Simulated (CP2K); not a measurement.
SiO2: band structure with LDA

The system is SiO2.

```
CELL_PARAMETERS angstrom
5.28392 0.00000 0.00000
-0.69844 5.23756 0.00000
-0.69844 -0.79776 5.17645
ATOMIC_POSITIONS crystal
Si 0.28433 0.50000 0.71567
Si 0.50000 0.71567 0.28433
Si 0.71567 0.28433 0.50000
O 0.33352 0.66648 0.00000
O 0.66648 0.00000 0.33352
O 0.00000 0.33352 0.66648
O 0.69051 0.50000 0.30949
O 0.50000 0.30949 0.69051
O 0.30949 0.69051 0.50000
```

The cell comes from a database or a generator and needn't be the stable form of this composition.

```
Program                                : CP2K 2026.2
Task                                   : band structure
Functional                             : LDA
Potentials or basis                    : GTH_POTENTIALS Si GTH-PADE-q4, O GTH-PADE-q6; TZVP-MOLOPT-PBE-GTH basis
Density cutoff                         : 8163 eV
k mesh                                 : 5 × 5 × 5
Occupations                            : fermi-dirac, width 0.05 eV
Spin                                   : no spin polarisation
SCF solver                             : diagonalisation with k points
Quickstep method                       : GPW
EPS_DEFAULT                            : 1.0E-9
EPS_SCF                                : 1.0E-6
MAX_SCF                                : 100
SCF_GUESS                              : ATOMIC
k points reduced by the point group    : yes
Mesh centred on Gamma                  : yes
CHOLESKY                               : OFF
EPS_EIGVAL                             : 1.0E-7
MIXING METHOD                          : BROYDEN_MIXING
MIXING ALPHA                           : 0.4
NBUFFER                                : 8
NGRIDS                                 : 5
Basis sets                             : Si TZVP-MOLOPT-PBE-GTH-q4, O TZVP-MOLOPT-PBE-GTH-q6
Potentials                             : Si GTH-PADE-q4 of GTH_POTENTIALS, O GTH-PADE-q6 of GTH_POTENTIALS
ADDED_MOS                              : [24]
Points a segment of the path (NPOINTS) : 6
Bands added on the path                : 4
MPI ranks                              : 3
REL_CUTOFF (Ry)                        : 60 Ry
MIXING BETA (1/bohr)                   : 1.5 1/bohr
CUTOFF of the grids                    : 600 Ry
```

- Pressure: -2.1 GPa
- Largest force: 0.160 eV/Å
- Band gap on the k mesh: 5.52 eV, indirect (least direct gap 5.54 eV)
- Band gap along the path: 5.52 eV, indirect (least direct gap 5.54 eV)
- Mulliken charges: Si +0.93; O -0.41, -0.51 e

Forces in eV/Å, atoms in the order of the input:
```
Si   0.120  0.016 -0.104
Si   0.000 -0.121  0.104
Si  -0.120  0.105  0.000
O    0.084 -0.073  0.000
O   -0.084 -0.011  0.072
O    0.000  0.084 -0.072
O   -0.069 -0.009  0.059
O    0.000  0.069 -0.059
O    0.069 -0.060  0.000
```

Stress tensor (GPa, compression positive):
```
-2.05 -0.07 -0.08
-0.07 -2.07 -0.09
-0.08 -0.09 -2.10
```

Levels at the corners of the path, in eV from the valence-band top:
```
point  band 21  band 22  band 23  band 24  band 25  band 26  band 27  band 28
    Γ    -0.89    -0.38    -0.38    -0.02     5.52     8.93     9.16     9.16
    P    -1.04    -0.97    -0.94    -0.64     8.79     8.89     9.25     9.56
    Z    -1.05    -1.05    -0.83    -0.83     9.05     9.14     9.18     9.18
    Q    -1.04    -0.99    -0.77    -0.42     8.51     8.72     9.06     9.53
    Γ    -0.89    -0.38    -0.38    -0.02     5.52     8.93     9.16     9.16
    F    -1.04    -0.87    -0.49    -0.18     7.82     8.44     8.74     8.95
   P1    -1.04    -0.97    -0.94    -0.64     8.79     8.89     9.25     9.56
   Q1    -1.04    -0.99    -0.77    -0.42     8.51     8.72     9.06     9.53
    L    -0.92    -0.84    -0.31    -0.06     7.12     7.66     8.68     9.46
    Z    -1.05    -1.05    -0.83    -0.83     9.05     9.14     9.18     9.18
```

It took 37 s on 3 MPI ranks on Intel(R) Xeon(R) Platinum 8488C (Sapphire Rapids), with other jobs on the host.

Caveat: Mulliken charges move with the basis; the basis of atomic orbitals isn't converged, which shifts pressures, moduli and gaps. As with any semilocal functional, this LDA gap is likely too small.
